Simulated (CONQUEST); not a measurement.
AgAu:

```
CELL_PARAMETERS angstrom
2.93517 0.00000 0.00000
0.00000 4.69691 0.00000
0.00000 0.00000 5.08386
ATOMIC_POSITIONS crystal
Au 0.00000 0.00000 0.33333
Au 0.50000 0.00000 0.83333
Ag 0.00000 0.50000 0.00000
Ag 0.50000 0.50000 0.50000
```

The cell comes from a database or a generator and needn't be the stable form of this composition.

| Item | Value |
| --- | --- |
| Program | CONQUEST 1.3 |
| Task | single point |
| Functional | PBEsol |
| Potentials or basis | PseudoDojo NC PBEsol, DZP, grid cutoff 120 Ha |
| k mesh | 9 × 6 × 5 |
| Occupations | fermi-dirac, width 0.05 eV |
| Spin | no spin polarisation |

On this cell: pressure -4.3 GPa; largest force under 0.003 eV/Å; band gap on the k mesh none (metal or under the smearing width).

The same run follows on a disturbed copy (atoms moved at random, drawn with an rms of 0.05 Å):

```xyz
4
Lattice="2.9352 0.0000 0.0000 0.0000 4.6969 0.0000 0.0000 0.0000 5.0839" Properties=species:S:1:pos:R:3 pbc="T T T"
Au    1.4300    4.6842    4.2222
Au    2.8975    4.6842    1.6803
Ag    0.0165    2.3651    0.0516
Ag    1.4840    2.3651    2.5935
```

Question: What does the disturbed cell give?

Answer: The energy (extrapolated to zero smearing) moves by +4.0 meV/atom; pressure -4.1 GPa; largest force 0.228 eV/Å; band gap on the k mesh none (metal or under the smearing width).

Forces on the atoms (eV/Å):
```
Au   0.052  0.203  0.086
Au   0.052  0.203  0.086
Ag  -0.045 -0.211 -0.074
Ag  -0.045 -0.211 -0.074
```

Stress tensor (GPa, compression positive):
```
-6.19  0.08 -0.28
 0.08 -1.24  0.10
-0.28  0.10 -4.92
```

The forces don't sum to zero, so they hold noise of the program's grid.

Caveats: the box holds several primitive cells, so bands are folded and the points are those of the box's own zone; the basis of atomic orbitals isn't converged, which shifts pressures, moduli and gaps.

Timing: of two timed runs behind this (PBEsol single point), the shorter took 84 s of wall time and the longer 85 s, on one thread of Intel Xeon Platinum 8488C (Sapphire Rapids). Launch command: `OMP_NUM_THREADS=1 Conquest`. The hosts were shared, so the times are rough.
